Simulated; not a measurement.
Input and command of a calculation (plane waves; scalar-relativistic PAW potentials unless the input names others):

```yaml
crystal:
  lattice:
    - [4.4227500261, -5.6141244256, 0.0]
    - [4.4227500261, 5.6141244256, 0.0]
    - [0.0, 0.0, 5.1466470146]
  atoms:
    - { symbol: K, position: [0.3238873773, 0.6761126227, 0.25] }
    - { symbol: K, position: [0.6761126227, 0.3238873773, 0.75] }
    - { symbol: Fe, position: [0.8552817913, 0.8552817913, 0.0], spin: 0.28 }
    - { symbol: Fe, position: [0.1447182087, 0.1447182087, 0.5], spin: 0.28 }
    - { symbol: Fe, position: [0.1447182087, 0.1447182087, 0.0], spin: 0.28 }
    - { symbol: Fe, position: [0.8552817913, 0.8552817913, 0.5], spin: 0.28 }
    - { symbol: S, position: [0.8928734585, 0.1071265415, 0.25] }
    - { symbol: S, position: [0.1071265415, 0.8928734585, 0.75] }
    - { symbol: S, position: [0.8242692295, 0.6138825039, 0.25] }
    - { symbol: S, position: [0.1757307705, 0.3861174961, 0.75] }
    - { symbol: S, position: [0.6138825039, 0.8242692295, 0.75] }
    - { symbol: S, position: [0.3861174961, 0.1757307705, 0.25] }
basis:
  ecutwfc: 420
kpoints:
  mp_grid: { grid: [6, 6, 8] }
hamiltonian:
  xc: pbe
  hubbard: { sites: [{ species: Fe, l: f, u_eff: 30.0 }] }
scf:
  occupations: { method: gaussian, width: 0.1 }
  max_iter: 50
output:
  forces: true
  eigenvalues: true
  stress: true
magnetization:
  spin_polarized: true
```

```bash
dft run input.yaml --threads 1 --pin off --max-ram 2560MiB --backend cpu --events-out ev --progress --plain --runs-dir out
```

Question: Will this input run?

Answer: The program refuses it, because of a U on a shell that isn't there (hamiltonian.hubbard: not typed → {"sites": [{"species": "Fe", "l": "f", "u_eff": 30.0}]}). Without that key it is accepted.

Abridged log:
```
Error: inconsistent input (hamiltonian.hubbard.sites[].l, hamiltonian.hubbard.sites[].shell): the file of Fe doesn't list 4f, and it can't be added: PBE doesn't bind the shell 4f of the free atom, whose level lies at +1.09 eV. Type an atom or ion with it (hamiltonian.pseudopotentials.projection_atoms), take another file or name another shell
```